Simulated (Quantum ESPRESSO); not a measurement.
# TiPbO3 (P4mm) in Quantum ESPRESSO: a series of runs, part 2 of 3

Quantum ESPRESSO 7.5.

### 3 Phonons, PBE

pw.in reads:

```
&CONTROL
  calculation = 'scf'
  prefix = 'pwscf'
  outdir = './tmp'
  pseudo_dir = './pseudo'
  tprnfor = .true.
  tstress = .true.
  disk_io = 'low'
/
&SYSTEM
  ibrav = 0
  nat = 5
  ntyp = 3
  ecutwfc = 84
  nbnd = 31
  occupations = 'smearing'
  smearing = 'fd'
  degauss = 0.00367493
/
&ELECTRONS
  conv_thr = 1d-09
  electron_maxstep = 120
  mixing_beta = 0.5
/
ATOMIC_SPECIES
Pb   207.2000 Pb.upf
Ti    47.8670 Ti.upf
O     15.9990 O.upf
CELL_PARAMETERS angstrom
   3.8795519000    0.0000000000    0.0000000000
   0.0000000000    3.8795519000    0.0000000000
   0.0000000000    0.0000000000    4.2858876200
ATOMIC_POSITIONS crystal
Pb     0.0000000000    0.0000000000    0.1235879500
Ti     0.5000000000    0.5000000000    0.5825144400
O      0.5000000000    0.5000000000    0.9957823200
O      0.5000000000    0.0000000000    0.4941576500
O      0.0000000000    0.5000000000    0.4941576500
K_POINTS automatic
4 4 4 1 1 1
```

relax.in reads:

```
&CONTROL
  calculation = 'vc-relax'
  prefix = 'pwscf'
  outdir = './tmp'
  pseudo_dir = './pseudo'
  tprnfor = .true.
  tstress = .true.
  disk_io = 'low'
  nstep = 40
  forc_conv_thr = 0.0001
  etot_conv_thr = 1d-06
/
&SYSTEM
  ibrav = 0
  nat = 5
  ntyp = 3
  ecutwfc = 84
  nbnd = 31
  occupations = 'smearing'
  smearing = 'fd'
  degauss = 0.00367493
/
&ELECTRONS
  conv_thr = 1d-09
  electron_maxstep = 120
  mixing_beta = 0.5
/
&IONS
  ion_dynamics = 'bfgs'
/
&CELL
  cell_dynamics = 'bfgs'
  press = 0
  press_conv_thr = 0.2
/
ATOMIC_SPECIES
Pb   207.2000 Pb.upf
Ti    47.8670 Ti.upf
O     15.9990 O.upf
CELL_PARAMETERS angstrom
   3.8795519000    0.0000000000    0.0000000000
   0.0000000000    3.8795519000    0.0000000000
   0.0000000000    0.0000000000    4.2858876200
ATOMIC_POSITIONS crystal
Pb     0.0000000000    0.0000000000    0.1235879500
Ti     0.5000000000    0.5000000000    0.5825144400
O      0.5000000000    0.5000000000    0.9957823200
O      0.5000000000    0.0000000000    0.4941576500
O      0.0000000000    0.5000000000    0.4941576500
K_POINTS automatic
4 4 4 1 1 1
```

scf2.in reads:

```
&CONTROL
  calculation = 'scf'
  prefix = 'pwscf'
  outdir = './tmp'
  pseudo_dir = './pseudo'
  tprnfor = .true.
  tstress = .true.
  disk_io = 'low'
/
&SYSTEM
  ibrav = 0
  nat = 5
  ntyp = 3
  ecutwfc = 84
  nbnd = 31
  occupations = 'fixed'
/
&ELECTRONS
  conv_thr = 1d-13
  electron_maxstep = 120
  mixing_beta = 0.5
  startingpot = 'file'
  startingwfc = 'file'
/
ATOMIC_SPECIES
Pb   207.2000 Pb.upf
Ti    47.8670 Ti.upf
O     15.9990 O.upf
CELL_PARAMETERS angstrom
   3.8478015852    0.0000000000    0.0000000000
   0.0000000000    3.8478015852    0.0000000000
   0.0000000000    0.0000000000    4.6836008870
ATOMIC_POSITIONS crystal
Pb     0.0000000000    0.0000000000    0.1493543920
Ti     0.5000000000    0.5000000000    0.5957851141
O      0.5000000000    0.5000000000    0.9679388750
O      0.5000000000    0.0000000000    0.4885608144
O      0.0000000000    0.5000000000    0.4885608144
K_POINTS automatic
4 4 4 1 1 1
```

ph.in reads:

```
phonons of TiPbO3
&INPUTPH
  prefix = 'pwscf'
  outdir = './tmp'
  tr2_ph = 1d-16
  fildyn = 'dyn'
  niter_ph = 60
  alpha_mix(1) = 0.7
  epsil = .true.
/
0.0000000000 0.0000000000 0.0000000000
```

dynmat.in reads:

```
&INPUT
  fildyn = 'dyn'
  asr = 'crystal'
  lperm = .true.
  filout = 'dynmat.disp'
  fileig = 'dynmat.eig'
/
```

dynmat_lo.in reads:

```
&INPUT
  fildyn = 'dyn'
  asr = 'crystal'
  filout = 'dynmat_lo.disp'
  fileig = 'dynmat_lo.eig'
  q(1) = 0
  q(2) = 0
  q(3) = 1
/
```

Potentials or basis: PseudoDojo 0.4.1 SR PBE standard.

Command:

```console
OMP_NUM_THREADS=1 pw.x -in pw.in > pw.out
OMP_NUM_THREADS=1 pw.x -in relax.in > relax.out
OMP_NUM_THREADS=1 pw.x -in scf2.in > scf2.out
OMP_NUM_THREADS=1 ph.x -in ph.in > ph.out
OMP_NUM_THREADS=1 dynmat.x -in dynmat.in > dynmat.out
OMP_NUM_THREADS=1 dynmat.x -in dynmat_lo.in > dynmat_lo.out
```

pw.out:

```text
This program is part of the open-source Quantum ESPRESSO suite
     for quantum simulation of materials; please cite
[... 9 lines left out ...]
     --------------------
     sticks:   dense  smooth     PW     G-vecs:    dense   smooth      PW
     Sum        1441    1441    405                45239    45239    6709

     Using Slab Decomposition

     bravais-lattice index     =            0
     lattice parameter (alat)  =       7.3313  a.u.
     unit-cell volume          =     435.3119 (a.u.)^3
     number of atoms/cell      =            5
     number of atomic types    =            3
     number of electrons       =        44.00
     number of Kohn-Sham states=           31
     kinetic-energy cutoff     =      84.0000  Ry
     charge density cutoff     =     336.0000  Ry
     scf convergence threshold =      1.0E-09
     mixing beta               =       0.5000
     number of iterations used =            8  plain     mixing
     Exchange-correlation= PBE
                           (   1   4   3   4   0   0   0)

     celldm(1)=   7.331291  celldm(2)=   0.000000  celldm(3)=   0.000000
     celldm(4)=   0.000000  celldm(5)=   0.000000  celldm(6)=   0.000000

     crystal axes: (cart. coord. in units of alat)
               a(1) = (   1.000000   0.000000   0.000000 )
               a(2) = (   0.000000   1.000000   0.000000 )
               a(3) = (   0.000000   0.000000   1.104738 )

     reciprocal axes: (cart. coord. in units 2 pi/alat)
               b(1) = (  1.000000  0.000000  0.000000 )
[... 68 lines left out ...]
     Starting wfcs are   31 randomized atomic wfcs

     Self-consistent Calculation

     iteration #  1     ecut=    84.00 Ry     beta= 0.50
     Davidson diagonalization with overlap
     ethr =  1.00E-02,  avg # of iterations =  4.2

     total energy              =    -358.28468017 Ry
     estimated scf accuracy    <       1.96053384 Ry
[... 71 lines left out ...]
     iteration # 12     ecut=    84.00 Ry     beta= 0.50
     Davidson diagonalization with overlap
     ethr =  7.89E-11,  avg # of iterations =  1.0

     End of self-consistent calculation

          k = 0.1250 0.1250 0.1131 (  5655 PWs)   bands (ev):

   -46.4643 -22.8539 -22.7265 -22.7263  -7.5598  -6.7151  -6.4584  -5.2101
    -5.2083  -5.1620  -5.0677  -4.9472   3.5772   6.3365   6.3608   6.9016
     7.6358   8.0135   8.2500   8.4716   8.8431   8.9490  12.5269  13.1416
    13.3350  15.1923  15.3009  15.7263  16.8874  17.1579  21.3868
[... 31 lines left out ...]
   -46.4618 -22.8637 -22.7723 -22.7723  -6.8058  -6.6872  -6.4788  -5.1616
    -5.1451  -4.9871  -4.8553  -4.8202   3.1012   5.3014   5.4437   5.6832
     6.4628   6.7092   7.5849   9.1415   9.2216   9.5323  13.4047  13.5392
    13.8041  15.8969  16.1646  16.4776  16.7794  17.1407  21.9184

     the Fermi energy is    11.0759 ev

!    total energy              =    -359.07119170 Ry
     estimated scf accuracy    <          6.1E-10 Ry
     smearing contrib. (-TS)   =      -0.00000000 Ry
     internal energy E=F+TS    =    -359.07119170 Ry

     The total energy is F=E-TS. E is the sum of the following terms:
     one-electron contribution =     -89.31306068 Ry
     hartree contribution      =      73.24197789 Ry
     xc contribution           =     -82.57466453 Ry
     ewald contribution        =    -260.42544438 Ry

     convergence has been achieved in  12 iterations

     Forces acting on atoms (cartesian axes, Ry/au):

     atom    1 type  1   force =     0.00000000    0.00000000   -0.00578268
     atom    2 type  2   force =     0.00000000    0.00000000    0.00650294
     atom    3 type  3   force =     0.00000000    0.00000000   -0.00637528
     atom    4 type  3   force =     0.00000000    0.00000000    0.00282751
     atom    5 type  3   force =     0.00000000    0.00000000    0.00282751

     Total force =     0.011505     Total SCF correction =     0.000022

     Computing stress (Cartesian axis) and pressure

          total   stress  (Ry/bohr**3)                   (kbar)     P=       32.79
   0.00023259   0.00000000   0.00000000           34.22        0.00        0.00
   0.00000000   0.00023259   0.00000000            0.00       34.22        0.00
   0.00000000   0.00000000   0.00020351            0.00        0.00       29.94

=------------------------------------------------------------------------------=
   JOB DONE.
=------------------------------------------------------------------------------=
```

relax.out:

```text
This program is part of the open-source Quantum ESPRESSO suite
     for quantum simulation of materials; please cite
[... 9 lines left out ...]
     --------------------
     sticks:   dense  smooth     PW     G-vecs:    dense   smooth      PW
     Sum        1441    1441    405                45239    45239    6709
[... 314 lines left out ...]
   0.00000522   0.00000000   0.00000000            0.77        0.00        0.00
   0.00000000   0.00000522   0.00000000            0.00        0.77        0.00
   0.00000000   0.00000000   0.00003091            0.00        0.00        4.55

=------------------------------------------------------------------------------=
   JOB DONE.
=------------------------------------------------------------------------------=
```

scf2.out:

```text
This program is part of the open-source Quantum ESPRESSO suite
     for quantum simulation of materials; please cite
[... 9 lines left out ...]
     --------------------
     sticks:   dense  smooth     PW     G-vecs:    dense   smooth      PW
     Sum        1413    1413    401                48679    48679    7227
[... 200 lines left out ...]
   0.00000522   0.00000000   0.00000000            0.77        0.00        0.00
   0.00000000   0.00000522   0.00000000            0.00        0.77        0.00
   0.00000000   0.00000000   0.00003091            0.00        0.00        4.55

=------------------------------------------------------------------------------=
   JOB DONE.
=------------------------------------------------------------------------------=
```

It took 31 min on 1 thread of Arm Neoverse V1, shared host; peak memory 0.12 GiB.

What came out:

| Item | Value |
| --- | --- |
| Free energy | -4885.4716 eV |
| Relaxed volume | 13.87 Å³/atom |
| Relaxed cell | a = 3.848 Å, b = 3.848 Å, c = 4.684 Å, α = 90.00°, β = 90.00°, γ = 90.00° |
| Space group after relaxing (to 0.05 Å) | P4mm (No. 99) |
| Pressure after relaxing | 0.2 GPa |
| Largest force after relaxing | 0.004 eV/Å |
| Electronic dielectric tensor (diagonal) | 6.31, 6.31, 5.94 |
| Born charges (mean of the diagonal) | Pb +3.44; Ti +5.19; O -2.54, -3.04 e |
| Highest phonon frequency at Γ, LO-TO splitting left out | 740 cm⁻¹ |
| Static dielectric tensor (diagonal) | 44.94, 44.94, 16.04 |

Forces on the atoms (eV/Å):
```
Pb   0.000  0.000  0.003
Ti   0.000  0.000 -0.004
O    0.000  0.000  0.002
O    0.000  0.000  0.000
O    0.000  0.000  0.000
```

Stress tensor (GPa, compression positive):
```
0.08 0.00 0.00
0.00 0.08 0.00
0.00 0.00 0.45
```

The path:
| step | energy change (eV) | largest force (eV/Å) | pressure (GPa) | volume (Å³) |
| --- | --- | --- | --- | --- |
| 1 | 0.0000 | 0.1672 | 3.28 | 64.51 |
| 2 | -0.0148 | 0.2721 | 0.65 | 65.59 |
| 3 | -0.0179 | 0.1410 | 0.04 | 66.01 |
| 4 | -0.0199 | 0.1262 | -0.22 | 66.28 |
| 5 | -0.0220 | 0.1411 | -0.32 | 66.49 |
| 6 | -0.0249 | 0.1490 | -0.36 | 66.74 |
| 7 | -0.0288 | 0.1523 | -0.33 | 67.08 |
| 8 | -0.0337 | 0.1661 | -0.22 | 67.56 |
| 9 | -0.0397 | 0.2219 | -0.04 | 68.27 |
| 10 | -0.0456 | 0.2652 | 0.17 | 69.32 |
| 11 | -0.0487 | 0.1528 | 0.01 | 69.55 |
| 12 | -0.0520 | 0.0721 | -0.06 | 69.54 |
| 13 | -0.0523 | 0.0236 | -0.03 | 69.34 |
| 14 | -0.0523 | 0.0091 | 0.02 | 69.35 |
| 15 | -0.0523 | 0.0030 | 0.00 | 69.34 |
| 16 | -0.0523 | 0.0023 | 0.00 | 69.34 |

Final structure:
```
Pb Ti O
1.0
     3.84780    0.00000    0.00000
     0.00000    3.84780    0.00000
     0.00000    0.00000    4.68360
Pb Ti O
1 1 3
Direct
  0.00000 0.00000 0.14935
  0.50000 0.50000 0.59579
  0.50000 0.50000 0.96794
  0.50000 0.00000 0.48856
  0.00000 0.50000 0.48856
```

Levels at points of the mesh, in eV from the valence-band top:
```tsv
k point	band 19	band 20	band 21	band 22	band 23	band 24	band 25	band 26
(0.12, 0.12, 0.12)	-1.40	-1.37	-1.01	-0.65	2.87	3.78	4.11	5.47
```

Phonon frequencies in cm⁻¹ (negative: imaginary):
```csv
q point,frequencies
"(0.000, 0.000, 0.000)",-11 -9 -9 95 95 165 236 236 256 256 261 398 495 495 740
```

Electronic dielectric tensor:
```
6.31 0.00 0.00
0.00 6.31 0.00
0.00 0.00 5.94
```

Born effective charge tensors (e):
atom 1, Pb
```
3.51 0.00 0.00
0.00 3.51 0.00
0.00 0.00 3.30
```
atom 2, Ti
```
5.46 0.00 0.00
0.00 5.46 0.00
0.00 0.00 4.65
```
atom 3, O
```
-1.81  0.00  0.00
 0.00 -1.81  0.00
 0.00  0.00 -4.02
```
atom 4, O
```
-2.58  0.00  0.00
 0.00 -4.60  0.00
 0.00  0.00 -1.96
```
atom 5, O
```
-4.60  0.00  0.00
 0.00 -2.58  0.00
 0.00  0.00 -1.96
```

Optical modes at Γ, degenerate ones joined, polar ones without the macroscopic field:
```csv
cm⁻¹,components,symmetry,active in,"IR intensity, summed ((D/Å)²/amu)"
96,2,E,IR and Raman,8.19
166,1,A1,IR and Raman,5.46
237,2,E,IR and Raman,71.00
257,2,E,IR and Raman,17.24
261,1,B1,Raman,0.00
398,1,A1,IR and Raman,12.51
495,2,E,IR and Raman,24.52
740,1,A1,IR and Raman,28.06
```

Zone-centre frequencies without and with the macroscopic field along z (cm⁻¹):
```csv
,optical modes in rising order
without,96 96 166 237 237 257 257 261 398 495 495 740
with the field,96 96 207 237 237 257 257 261 457 495 495 849
```

Static dielectric tensor, electrons and zone-centre modes:
```
44.94  0.00  0.00
 0.00 44.94  0.00
 0.00  0.00 16.04
```

The run has no spin-orbit coupling, so splittings on Pb are missing.

(Part 2 of 3 ends here.)
